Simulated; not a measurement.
**TiFe (Pm-3m): majority and minority states**

```xyz
2
Lattice="2.9760 0.0000 0.0000 0.0000 2.9760 0.0000 0.0000 0.0000 2.9760" Properties=species:S:1:pos:R:3 pbc="T T T"
Ti    1.4880    1.4880    1.4880
Fe    0.0000    0.0000    0.0000
```

Geometry: a structure as deposited in COD; nothing is relaxed.

Settings: PBE, 13×13×13 k mesh, Fermi–Dirac smearing of 0.05 eV. LAPW is all-electron LAPW. Site moments are integrated in spheres about the atoms. Start moments (μB): Fe2 3. DFT+U (Dudarev's form): U = 4.0 eV on Fe d.

Density of states, smoothed by a Gaussian of 0.15 eV:

```csv
E − E_F (eV),majority (states/eV/cell),minority (states/eV/cell)
-7.00,0.02,0.05
-6.60,0.05,0.07
-6.20,0.08,0.09
-5.80,0.11,0.11
-5.40,0.18,0.14
-5.00,0.91,0.17
-4.60,2.13,0.21
-4.20,1.92,0.29
-3.80,2.03,0.55
-3.40,2.68,0.63
-3.00,1.90,0.91
-2.60,1.51,1.03
-2.20,0.40,1.65
-1.80,0.36,1.39
-1.40,0.49,1.86
-1.00,0.30,2.23
-0.60,0.50,1.59
-0.20,0.57,0.97
0.20,0.71,0.67
0.60,0.97,0.46
1.00,1.61,0.59
1.40,0.82,0.94
1.80,1.29,1.16
2.20,1.05,1.11
2.60,0.89,1.85
```

What spin moment does the cell carry?

0.85 μB. Site moments (μB): Ti1 -1.04, Fe2 2.19.

Löwdin populations of d and f shells (filled inner shells left out):

| shell | up | down |
| --- | --- | --- |
| Ti1 3d | 0.89 | 2.17 |
| Fe2 3d | 4.61 | 2.27 |

None of this fixes the real material's magnetic order: only patterns that fit the cell were computed, at zero temperature, with a functional that can overstate moments.

The run behind this (2 atoms in its input) needed 14 min of wall time on one thread of Arm Neoverse V2, with a peak memory of 2.4 GiB. The command was `dft run input.yaml --threads 1 --pin off --max-ram 3072MiB --backend cpu --events-out ev --progress --plain --runs-dir out`. The host was shared, so the time is rough. The program was a development build.
